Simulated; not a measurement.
The system is TiH.

```xyz
4
Lattice="2.8776 0.0000 0.0000 -1.4388 2.4921 0.0000 0.0000 0.0000 5.2633" Properties=species:S:1:pos:R:3 pbc="T T T"
Ti    0.0000    0.0000    2.6316
Ti    0.0000    0.0000    0.0000
H     0.0000    1.6614    1.3158
H     1.4388    0.8307    3.9475
```

The cell comes from a database or a generator and needn't be the stable form of this composition.

| Item | Value |
| --- | --- |
| Program | unnamed code |
| Task | single point |
| Functional | PBE |
| Potentials or basis | built-in PAW |
| Cutoff | 420 eV (not typed: the program's choice for these potentials) |
| k mesh | 11 × 11 × 5 |
| Occupations | fermi-dirac, width 0.05 eV |
| Spin | no spin polarisation |

On this cell: pressure -0.2 GPa; largest force under 0.003 eV/Å; band gap on the k mesh none (metal or under the smearing width).

The same run follows on a disturbed copy (atoms moved at random, drawn with an rms of 0.05 Å):

```
Ti H
1.0
     2.87758    0.00000    0.00000
    -1.43879    2.49206    0.00000
     0.00000    0.00000    5.26329
Ti H
2 2
Direct
  0.99313 0.00195 0.50608
  0.00090 0.99614 0.99773
  0.32400 0.65338 0.25191
  0.65051 0.34661 0.75845
```

Question: What does the disturbed cell give?

Answer: The energy (extrapolated to zero smearing) moves by +4.9 meV/atom; pressure 0.0 GPa; largest force 0.526 eV/Å; band gap on the k mesh none (metal or under the smearing width).

Forces on the atoms (eV/Å):
```
Ti  -0.097  0.012 -0.418
Ti  -0.064  0.003  0.522
H   -0.006  0.092 -0.009
H    0.167 -0.107 -0.095
```

Stress tensor (GPa, compression positive):
```
-0.97  0.13 -0.01
 0.13 -0.72  0.00
-0.01  0.00  1.71
```

Of two timed runs behind this (PBE single point; inputs of 4 atoms), the shorter took 2 s of wall time and the longer 14 s, on 2 threads of Intel Xeon at 2.5 GHz (Skylake/Cascade Lake). Launch command: `dft run input.yaml --threads 2 --pin off --max-ram 5120MiB --backend cpu --events-out ev --progress --plain --runs-dir out`. The hosts were shared, and the program was a development build.
